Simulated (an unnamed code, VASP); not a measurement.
# Zn13S14 (S_Zn) in two plane-wave programs

Wanted: the spread between two codes on one cell, functional and k mesh. Of the first pair: The structure shown is the start of the unnamed-code relaxation below; VASP solves that cell, so the two are compared at the walk's first step.

Calculated with the unnamed code; plane waves, with VASP 6.6.1 beside it; r2SCAN.

**1. Starting point**

The cell holds 54 atoms: 26 Zn and 28 S. Its edges and angles: a = 11.435 Å, b = 11.435 Å, c = 11.435 Å, α = 60.0°, β = 60.0°, γ = 60.0°. It derives from ZnS (ZnS (F-43m)). Nearest the centre at fractional (0.667, 0.333, 0.667): S50 at 0.05 Å, S38 at 2.30 Å, S46 at 2.32 Å, S37 at 2.35 Å, S40 at 2.38 Å, Zn19 at 3.77 Å, Zn23 at 3.77 Å, Zn3 at 3.77 Å. The cell carries charge −1.

As a file:

```xyz
54
Lattice="0.0000 8.0855 8.0855 8.0855 0.0000 8.0855 8.0855 8.0855 0.0000" Properties=species:S:1:pos:R:3 pbc="T T T"
Zn    8.0955    0.0464    8.0699
Zn   10.7347    2.7145    8.0896
Zn    5.4157   13.4469    8.1175
Zn    2.7412    8.0927   10.7624
Zn    5.4205    2.7348    2.6998
Zn    8.0933    5.3980    2.7440
Zn    5.3690    0.0344    5.3609
Zn    8.1269   10.7560   13.4893
Zn   10.8052    5.4072    5.4305
Zn    0.0476    2.6844    2.6842
Zn   10.7420    5.4064   10.7533
Zn   13.4563    8.0536   10.7474
Zn   10.7972   10.7389    5.3683
Zn    5.4097    5.4274    5.4177
Zn    8.0786    8.0360    5.3899
Zn    5.3598    2.7022    8.0466
Zn    8.1232    5.3998    8.0540
Zn   10.7657    8.0401    8.0707
Zn    8.0865   13.4634    5.4388
Zn    2.7446    8.0888    5.3833
Zn   13.4627   10.8191   13.5049
Zn    2.6900    5.4253    8.0501
Zn    5.4204    8.1150    8.0586
Zn   13.4540   13.4544   10.7410
Zn    8.0848    8.1116   10.8233
Zn   10.7779   10.8031   10.7361
S     4.0042    4.0623    4.0679
S     6.7575    6.7369    3.9967
S     9.4169    9.4043    4.0052
S     6.7208    4.0866    6.7210
S     9.4508    6.6914    6.7424
S    12.1548    9.4076    6.7718
S     9.4776    4.0615    9.4458
S    12.1361    6.7481    9.3848
S    14.8312    9.4796    9.4166
S     4.0490    6.7197    6.7841
S     6.7373    9.4516    6.6915
S     9.3904   12.1336    6.7634
S     6.7828    6.7181    9.4234
S     9.4504    9.3895    9.4505
S    12.1626   12.1536    9.4071
S     9.4319    6.7712   12.0910
S    12.1263    9.4793   12.1470
S    14.8335   12.1113   12.1742
S     4.0384    9.4446    9.4815
S     6.7153   12.1293    9.3885
S     9.4290   14.8280    9.3834
S     6.7736    9.4431   12.1618
S     9.4608   12.0888   12.1150
S     8.0967   10.7902    8.0377
S    12.1431   14.8339   12.1748
S     9.4701    9.4646   14.8116
S    12.0929   12.0941   14.8328
S    14.8044   14.8323   14.8688
```

**2. The unnamed code: relaxation, r2SCAN**

The unnamed code runs on its PAW soft_1 files.

The two programs are compared at the cell with which this relaxation starts, whose forces are those of its first step.

File input.yaml:

```yaml
crystal:
  lattice:
    - [0.0, 2.69516123, 2.69516123]
    - [2.69516123, 0.0, 2.69516123]
    - [2.69516123, 2.69516123, 0.0]
  atoms:
    - { symbol: Zn, position: [0.0, 0.0, 0.0] }
    - { symbol: S, position: [0.75, 0.75, 0.75] }
  supercell: [3, 3, 3]
  defects: [{ substitution: { at: 46, symbol: S } }]
total_charge: -1
basis:
  ecutwfc: 500
  xc_grid: 2
hamiltonian:
  xc: r2scan
  pseudopotentials: { kind: paw, paw: { folder: soft_1 } }
kpoints:
  mp_grid: { grid: [1, 1, 1], shift: [0.25, 0.25, 0.25] }
magnetization:
  spin_polarized: true
  initial_magnetization: 1
  spin_locking: { lock_magnetization: hard }
scf:
  occupations: { method: fixed }
  max_iter: 60
output:
  forces: true
  charged_corrections:
    epsilon: 6.09
    static_epsilon: 9.21
    defect_position: [0.666667, 0.333333, 0.666667]
relax:
  f_tol: 0.02
  max_steps: 60
  random_displacement: { amplitude: 0.05, seed: 6399 }
checkpoint:
  write: "../qm1_M1.relax.run"
  compress: false
  write_wavefunctions: true
  write_every: 100000
```

Run with:

```
> dft run input.yaml --threads 8 --pin off --max-ram 18841MiB --backend cpu --events-out ev --progress --plain --runs-dir out
```

Numbers of over 12 decimals in the logs are rounded to 6 here.

Log:

```text
Warning: This run holds its total moment fixed (magnetization.spin_locking.lock_magnetization: hard) and mixes its density by anderson or broyden (scf.mixing.algorithm, typed or taken by auto). Slabs with a fixed moment have converged under broyden above another state at the same moment, at the default mixing steps and at smaller ones, and under scf.lower_state_search: standard, light or off a state that such a mixer [...]
Engine: dft, x86_64-unknown-linux-gnu
Pseudopotentials: kind: paw
Pseudopotential: Zn, paw, valence charge 12, recommended cutoff 500 eV (meta_gga), soft_1/Zn.paw
Pseudopotential: S, paw, valence charge 6, recommended cutoff 500 eV (meta_gga), soft_1/S.paw
Functional definition: r2SCAN
  parameter k0 = 0.174
  parameter k1 = 0.065
  parameter a1 = 4.9479
  exchange = r2scan_x(k0 = k0, k1 = k1, a1 = a1)
  correlation = r2scan_c
Crystal: 54 atoms, lattice volume = 1057.178 Å³
Basis set: ecut = 500 eV, 26813 PW (Γ), exchange–correlation on 180×180×180 points (8 copies of the dense FFT grid, shifted against one another)
Bands: 295, of which v1, the nominal top of the filled ones, is band 241 counted from 1 (240 counted from 0)
Symmetry: 1 space group operations
k-points: 1
Non-local potential: Zn, projectors of the file, l = 0: 2, l = 1: 2, l = 2: 3, l = 3: 1
Non-local potential: S, projectors of the file, l = 0: 2, l = 1: 2, l = 2: 1
PAW form: soft (Blöchl's): semilocal exchange-correlation on the pseudo side does not see the compensation charge
PAW frozen core: Zn, regenerated for the run's functional (the file was generated under x = pbe(κ = 0.804, μ = 0.219515), c = pbe(β = 0.066725))
PAW frozen core: S, regenerated for the run's functional (the file was generated under x = pbe(κ = 0.804, μ = 0.219515), c = pbe(β = 0.066725))
PAW one-centre angular grid: Zn, 590 points (default); XC on 160 Gauss nodes
PAW one-centre angular grid: S, 302 points (default); XC on 160 Gauss nodes
Initial density: superposition of atomic densities (chi_scale 0.1, normalization cell, long waves kept (reshape's long-wave potential 0.31 eV rms))
Starting moments: Σ|m| = 1 μB on 54 of 54 sites
Initial wavefunctions: pseudopotential atomic-orbital guess
Functional: x = r2scan, c = r2scan; τ floored in thin density (d = 2e-4 eV/Å³)
SCF iter   1: F=—  HF=-111868.383681 eV  |F-HF|=—  |Δ(HF+E_count)|=         —  Δρ=2.62e-2 (↑2.35e-2 ↓2.62e-2)  dr2=3.39e1  dr2_τ=1.54e-1  dr2_m=7.48e-2  M=1.000 μB ∫|m|=1.020 μB  β_m=1.20  ethr=3.10e-3  ⟨swp⟩=5.0  Hψ=2182  notcnv=0  defer=90
preconditioner: auto → Resta (q_TF=auto, 2.393 Å⁻¹)  ε∞=5.5  [insulator: Δε(μ)=0.052 eV  Ē_g=11.785 eV  n_scr=258 (ndim 8)  ℏωp=25.0 eV  f_vac=0.000  ε∞_Penn≈5.5]
spin=Collinear: Resta preconditioning applied to the charge; magnetization (m = ρ↑ − ρ↓) channel mixes plain (no charge-response kernel on spin).
SCF iter   2: F=—  HF=-111866.033070 eV  |F-HF|=—  |Δ(HF+E_count)|=    2.35e0  Δρ=1.49e-2 (↑1.49e-2 ↓1.47e-2)  dr2=6.58e0  dr2_τ=5.01e-2  dr2_m=8.74e-3  M=1.000 μB ∫|m|=1.151 μB  β_m=1.20  ethr=3.10e-3  ⟨swp⟩=3.0  Hψ=1080  notcnv=0  defer=104  κ⁻¹=1.0e0(r=1)
SCF iter   3: F=—  HF=-111865.919596 eV  |F-HF|=—  |Δ(HF+E_count)|=   1.13e-1  Δρ=9.86e-3 (↑9.78e-3 ↓9.86e-3)  dr2=3.09e0  dr2_τ=6.11e-3  dr2_m=2.29e-3  M=1.000 μB ∫|m|=1.226 μB  β_m=1.20  ethr=1.37e-3  ⟨swp⟩=2.0  Hψ=784  notcnv=0  defer=105  κ⁻¹=3.3e-2(r=2)
SCF iter   4: F=—  HF=-111866.060163 eV  |F-HF|=—  |Δ(HF+E_count)|=   1.41e-1  Δρ=4.57e-3 (↑4.57e-3 ↓4.21e-3)  dr2=6.09e-1  dr2_τ=4.09e-3  dr2_m=5.32e-2  M=1.000 μB ∫|m|=2.093 μB  β_m=1.20  ethr=6.42e-4  ⟨swp⟩=3.0  Hψ=978  notcnv=0  defer=104  κ⁻¹=6.0e-3(r=3)
SCF iter   5: F=—  HF=-111866.175680 eV  |F-HF|=—  |Δ(HF+E_count)|=   1.16e-1  Δρ=3.73e-3 (↑3.73e-3 ↓3.35e-3)  dr2=4.68e-1  dr2_τ=1.62e-3  dr2_m=1.85e-2  M=1.000 μB ∫|m|=2.229 μB  β_m=1.20  ethr=1.27e-4  ⟨swp⟩=3.0  Hψ=1132  notcnv=0  defer=105  κ⁻¹=1.1e-3(r=4)
SCF iter   6: F=—  HF=-111866.220705 eV  |F-HF|=—  |Δ(HF+E_count)|=   4.50e-2  Δρ=1.50e-3 (↑1.46e-3 ↓1.50e-3)  dr2=8.24e-2  dr2_τ=2.98e-4  dr2_m=2.08e-3  M=1.000 μB ∫|m|=2.399 μB  β_m=1.20  ethr=9.72e-5  ⟨swp⟩=4.5  Hψ=1410  notcnv=0  defer=105  κ⁻¹=3.6e-4(r=5)
SCF iter   7: F=—  HF=-111866.235390 eV  |F-HF|=—  |Δ(HF+E_count)|=   1.47e-2  Δρ=8.16e-4 (↑5.86e-4 ↓8.16e-4)  dr2=1.63e-2  dr2_τ=7.54e-5  dr2_m=9.99e-4  M=1.000 μB ∫|m|=2.399 μB  β_m=1.20  ethr=1.71e-5  ⟨swp⟩=3.5  Hψ=1511  notcnv=0  defer=105  κ⁻¹=1.8e-4(r=6)
[...]
k-point 0 ↓: bands = [... 237 lower, 5.4893, 5.5363, 6.4137, 7.1872, 8.7545, 9.4477, 9.6081, 9.6352, ... 50 higher]
--- Relaxed structure (19 steps of the walk, 17 accepted, 0 SCFs on fresh bases) ---
  F+E_penalty+E_count = -111869.72708551 eV   max|allowed force component| = 1.397e-2 eV/Å
  atoms:
    - { symbol: Zn, position: [-0.00258671, 0.00175198, -0.00137479] }
    - { symbol: S, position: [0.251140, 0.249537, 0.248303] }
    - { symbol: Zn, position: [-0.00257071, 0.00269198, 0.331753] }
    - { symbol: S, position: [0.252838, 0.249012, 0.583659] }
    - { symbol: Zn, position: [0.00288845, 0.00163404, 0.659339] }
    - { symbol: S, position: [0.247219, 0.252681, 0.912991] }
    - { symbol: Zn, position: [-0.00200886, 0.335743, -0.00227928] }
    - { symbol: S, position: [0.248843, 0.582775, 0.249436] }
    - { symbol: Zn, position: [0.00202588, 0.338533, 0.320728] }
    - { symbol: S, position: [0.247682, 0.584217, 0.582033] }
    - { symbol: Zn, position: [0.00300009, 0.334387, 0.664706] }
    - { symbol: S, position: [0.245090, 0.588453, 0.913924] }
    - { symbol: Zn, position: [-0.00531824, 0.674943, -0.00492411] }
    - { symbol: S, position: [0.248307, 0.917855, 0.248625] }
    - { symbol: Zn, position: [-0.00181027, 0.666216, 0.332292] }
    - { symbol: S, position: [0.252916, 0.912625, 0.582819] }
    - { symbol: Zn, position: [-0.00218932, 0.669608, 0.663080] }
    - { symbol: S, position: [0.248068, 0.917482, 0.915805] }
    - { symbol: Zn, position: [0.331006, 0.00237918, -0.00196746] }
    - { symbol: S, position: [0.583125, 0.248504, 0.256231] }
    - { symbol: Zn, position: [0.332348, -0.00129292, 0.333385] }
    - { symbol: S, position: [0.582985, 0.253067, 0.583410] }
    - { symbol: Zn, position: [0.334599, -0.000452068, 0.663746] }
    - { symbol: S, position: [0.560893, 0.243698, 0.959078] }
    - { symbol: Zn, position: [0.318052, 0.340489, 0.000335178] }
    - { symbol: S, position: [0.582061, 0.584268, 0.248091] }
    - { symbol: Zn, position: [0.333479, 0.331189, 0.334410] }
    - { symbol: S, position: [0.583970, 0.576922, 0.584917] }
    - { symbol: Zn, position: [0.342212, 0.332044, 0.659023] }
    - { symbol: S, position: [0.581216, 0.584557, 0.916425] }
    - { symbol: Zn, position: [0.331286, 0.666518, -0.000875156] }
    - { symbol: S, position: [0.582125, 0.911643, 0.255409] }
    - { symbol: Zn, position: [0.332297, 0.666499, 0.332489] }
    - { symbol: S, position: [0.584039, 0.913059, 0.585703] }
    - { symbol: Zn, position: [0.339467, 0.662822, 0.661216] }
    - { symbol: S, position: [0.580905, 0.919944, 0.914606] }
    - { symbol: Zn, position: [0.659883, -0.00334138, 0.00660285] }
    - { symbol: S, position: [0.914420, 0.252827, 0.246734] }
    - { symbol: Zn, position: [0.663672, -0.00116228, 0.336406] }
    - { symbol: S, position: [0.951003, 0.245809, 0.561839] }
    - { symbol: Zn, position: [0.660825, 0.011510, 0.660473] }
    - { symbol: S, position: [0.916139, 0.251529, 0.916482] }
    - { symbol: Zn, position: [0.665759, 0.335993, 0.00791792] }
    - { symbol: S, position: [0.914624, 0.587744, 0.245107] }
    - { symbol: Zn, position: [0.661100, 0.332121, 0.342748] }
    - { symbol: S, position: [0.915336, 0.584088, 0.582093] }
    - { symbol: S, position: [0.717961, 0.292995, 0.739774] }
    - { symbol: S, position: [0.914041, 0.587022, 0.914096] }
    - { symbol: Zn, position: [0.663131, 0.669951, -0.00172886] }
    - { symbol: S, position: [0.915314, 0.917296, 0.249072] }
    - { symbol: Zn, position: [0.662359, 0.661277, 0.340282] }
    - { symbol: S, position: [0.914254, 0.919427, 0.581501] }
    - { symbol: Zn, position: [0.663617, 0.661993, 0.664222] }
    - { symbol: S, position: [0.911066, 0.925139, 0.911879] }
```

The job ended after 7 min (8 threads of Intel Xeon 6975P-C (Granite Rapids), shared host; peak memory 5.1 GiB).

The column dr2 measures how far the density is from self-consistency, as an energy; F and HF (Harris–Foulkes) agree once it is small.

**3. VASP: single point, r2SCAN, start cell, pair 1**

The same cell, functional and mesh now go to VASP, with its own data sets.

Lines of VASP's logs that name or quote its potential files are left out.

File INCAR:

```
SYSTEM = Zn13S14
PREC = Accurate
ENCUT = 440
EDIFF = 1E-06
NELM = 200
ISMEAR = 0
SIGMA = 0.01
LREAL = Auto
ALGO = Normal
METAGGA = R2SCAN
LASPH = .TRUE.
NELECT = 481
NBANDS = 278
ISPIN = 2
MAGMOM = -0 0 0 0 0.01 0 0 0 -0 0 -0 -0 0.01 0 0 0 0 0 0 -0 0 0 0 -0 0.01 -0 0 0 0 0 -0 -0 -0 0 -0 0 0.01 0.01 0 0.13 -0 0 0 0 0 0.02 0 -0 -0 0.36 0 -0 0 0
LORBIT = 11
LWAVE = .FALSE.
LCHARG = .FALSE.
ISIF = 2
ISYM = 0
NUPDOWN = 1
GGA_COMPAT = .FALSE.
LMIXTAU = .TRUE.
```

File POSCAR:

```
Zn13S14
1.0
    0.0000000000      8.0854836770      8.0854836770
    8.0854836770      0.0000000000      8.0854836770
    8.0854836770      8.0854836770      0.0000000000
Zn S
26 28
Direct
    0.0012887912      0.9967872670      0.0044553302
    0.0042904051      0.9962165529      0.3314381807
    0.9986232116      0.0053320249      0.6644734211
    0.9964746698      0.3346064513      0.0044166807
    0.0008723659      0.3330404967      0.3373578637
    0.0030097767      0.3363576761      0.6646060662
    0.0016231558      0.6614058248      0.0026292799
    0.9967558527      0.6715823959      0.3335354578
    0.0020095891      0.6696266688      0.6667403850
    0.3290452503      0.0029296949      0.0029538122
    0.3350317196      0.9949255355      0.3336237642
    0.3305105306      0.9987125693      0.6655462697
    0.3283676161      0.3355723799      0.9998059485
    0.3361199662      0.3339355576      0.3351296729
    0.3306724256      0.3359406324      0.6632034290
    0.3332523579      0.6619325094      0.0009533752
    0.3296428645      0.6664640256      0.3381955996
    0.3305389766      0.6676374248      0.6638484121
    0.6688326532      0.0038240755      0.9963029423
    0.6633829483      0.0024212528      0.3370221385
    0.6716582108      0.9986079373      0.6664337862
    0.6669575025      0.3286656811      0.0040310514
    0.6649727109      0.3317011211      0.3386826453
    0.6642414622      0.6641924855      0.9997817694
    0.6709573251      0.6676501636      0.3322703511
    0.6654698364      0.6623507899      0.6706450370
    0.2551488671      0.2479615420      0.2472748793
    0.2458843626      0.2484271913      0.5873286237
    0.2469000718      0.2484535966      0.9162108039
    0.2527242750      0.5785181427      0.2526959526
    0.2463048693      0.5875836486      0.5812714722
    0.2488795452      0.5886436347      0.9146381089
    0.2491920187      0.9190536147      0.2531248694
    0.2471549112      0.9135378037      0.5874411711
    0.2513785917      0.9132490764      0.9210463836
    0.5846809775      0.2543624577      0.2464063474
    0.5816452902      0.2459441611      0.5873109995
    0.5878791164      0.2486031857      0.9127826231
    0.5787362497      0.5867379973      0.2521461401
    0.5806515340      0.5881762539      0.5806311270
    0.5811740135      0.5822830381      0.9219677261
    0.5831622063      0.9122310791      0.2542940636
    0.5874793877      0.9148484241      0.5849113286
    0.5845064054      0.9211782866      0.9134052204
    0.9206477679      0.2520109596      0.2474487093
    0.9153699142      0.2457810292      0.5847592660
    0.9141347995      0.2463949072      0.9197683524
    0.9171599741      0.5869909816      0.2507533354
    0.9116940674      0.5866710873      0.5834304648
    0.6636074247      0.3304815280      0.6709027211
    0.9192801936      0.5864798186      0.9153553820
    0.9155987194      0.9162821664      0.2549627929
    0.9173241573      0.9171737643      0.5784572311
    0.9211998685      0.9177460244      0.9132379453
```

File KPOINTS:

```
Points of the shifted mesh
1
Reciprocal
 0.2500000000  0.2500000000  0.2500000000 1
```

The projector-augmented-wave data sets are Zn and S (PBE family, release 64).

Run with:

```
> export OMP_NUM_THREADS=3
> mpirun -np 1 vasp_std
```

Log:

```text
[banner, memory and clock lines left out]
running    1 mpi-ranks, on    1 nodes
[...]
Offloading initialized ...    1 GPUs detected
[...]
|                                                                             |
|               ----> ADVICE to this user running VASP <----                  |
|                                                                             |
|     You enforced a specific xc type in the INCAR file but a different       |
|     [... a line on the potential file left out ...]
|     I HOPE YOU KNOW WHAT YOU ARE DOING!                                     |
|                                                                             |

 LDA part: xc-table for (None), standard interpolation
 POSCAR, INCAR and KPOINTS ok, starting setup
[...]
entering main loop
       N       E                     dE             d eps       ncg     rms          rms(c)
DAV:   1     0.432597483311E+04    0.43260E+04   -0.19276E+05  1112   0.190E+03
DAV:   2     0.368538061169E+03   -0.39574E+04   -0.38435E+04  1112   0.495E+02
DAV:   3    -0.494759743213E+03   -0.86330E+03   -0.82318E+03  1196   0.199E+02
DAV:   4    -0.576577798993E+03   -0.81818E+02   -0.80480E+02  1232   0.614E+01
DAV:   5    -0.579167288998E+03   -0.25895E+01   -0.25625E+01  1240   0.106E+01BRMIX: very serious problems
 the old and the new charge density differ
 old charge density:   480.00000 new  480.99999
    0.436E+01
DAV:   6    -0.494370547498E+03    0.84797E+02   -0.49457E+01  1312   0.581E+01    0.367E+01
DAV:   7    -0.494707463023E+03   -0.33692E+00   -0.36047E+01  1224   0.180E+01    0.181E+01
DAV:   8    -0.495019056546E+03   -0.31159E+00   -0.21163E+00  1384   0.548E+00    0.613E+00
DAV:   9    -0.494994524129E+03    0.24532E-01   -0.84084E-01  1312   0.371E+00    0.348E+00
[...]
DAV:  21    -0.494993230201E+03   -0.75216E-04   -0.58092E-04  1208   0.381E-02    0.468E-02
DAV:  22    -0.494993239204E+03   -0.90029E-05   -0.15014E-05  1072   0.109E-02    0.425E-02
DAV:  23    -0.494993239842E+03   -0.63826E-06   -0.40316E-06   776   0.381E-03
   1 F= -.49499324E+03 E0= -.49499324E+03  d E =-.647878E-18  mag=     1.0000
```

Parts of OUTCAR (step 3):

```text
  FREE ENERGIE OF THE ION-ELECTRON SYSTEM (eV)
  ---------------------------------------------------
  free  energy   TOTEN  =      -494.9932398420 eV

  energy  without entropy=     -494.9932398420  energy(sigma->0) =     -494.99323984

 magnetization (x)
# of ion       s       p       d       tot
------------------------------------------
    1        0.000   0.000   0.000   0.000
    2        0.000  -0.000   0.000   0.000
    3       -0.002   0.002   0.004   0.004
    4       -0.000  -0.000   0.000  -0.000
    5       -0.002  -0.001   0.001  -0.003
    6        0.002   0.002   0.001   0.006
    7        0.000   0.000  -0.000   0.000
    8        0.000   0.000  -0.000   0.000
    9       -0.000  -0.000   0.000  -0.000
   10        0.000   0.000   0.000   0.000
   11       -0.000  -0.000  -0.000  -0.000
   12       -0.000  -0.000  -0.000  -0.000
   13        0.002  -0.001  -0.001   0.000
[...]
--------------------------------------------------
tot          0.095   0.465   0.012   0.572

[... 2 further parts left out ...]
[key lines of the parts left out:]
E-fermi :   4.3030
```

The cell is charged against a uniform background. The PAW data sets were made with PBE, which is usual practice but a small mismatch for other functionals.

**4. Side by side**

Known differences besides the potentials themselves: VASP starts from the moments at which the unnamed code ended; VASP keeps PBE cores, the unnamed code makes them for the functional; fixed occupations in the unnamed code, narrow Gaussian smearing in VASP; the cutoff is 500 eV in the unnamed code and 440 eV in VASP (PREC = Accurate, projectors in real space). Total energies have different zeros and are not compared.

Forces on 7 of the 54 atoms, those with the largest forces and the largest differences (eV/Å; atoms numbered as in POSCAR):

```csv
atom,"unnamed code x, y, z","VASP x, y, z"
Zn6,"-0.036, -0.427, -0.667","-0.085, -0.465, -0.671"
S37,"-1.358, -1.851, -0.902","-1.123, -1.804, -1.141"
S38,"1.598, 0.860, -0.984","1.225, 0.698, -1.179"
S40,"1.199, -1.352, 0.858","0.994, -1.365, 1.155"
S42,"0.033, -0.277, 0.671","0.035, -0.268, 0.666"
S46,"-0.941, 1.062, 1.609","-0.777, 1.079, 1.940"
S50,"0.728, 0.626, -0.077","0.891, 0.713, -0.262"
```

The forces differ by 66 meV/Å r.m.s., which is 14.9 % of the r.m.s. force of 0.442 eV/Å (both taken over all components). VASP's last cycles still show a density residual of 4e-03, so its state may not be settled. Moments aren't recorded for both runs of this pair, so they may hold unlike magnetic states. The cell carries a charge of -1 e against a uniform background, so its pressure also hangs on how the neutralising background is counted, and in a defect's cell a gap may be the spacing between its levels.

**5. The unnamed code: relaxation, r2SCAN**

This run makes the geometry at which the two programs are then compared.

The structure compared here is the end of the unnamed-code relaxation.

This is the run of step 2 again, met here at its other cell.

(Part 1 of 2 ends here.)

[Lines on the potential files, build, host, timing and source positions are cut from VASP's logs without a mark.]

[Logs are printed without paths, hosts, clocks, repeated set-up lines and the standing remarks that a program may print on its own settings, such as how far it seeks lower states.]

[Hosts, paths, dates, database ids (printed as entryN), source tags and the programs' standing remarks are cut or masked in the printed files.]

[VASP runs that did not converge can be left out without a line of their own.]
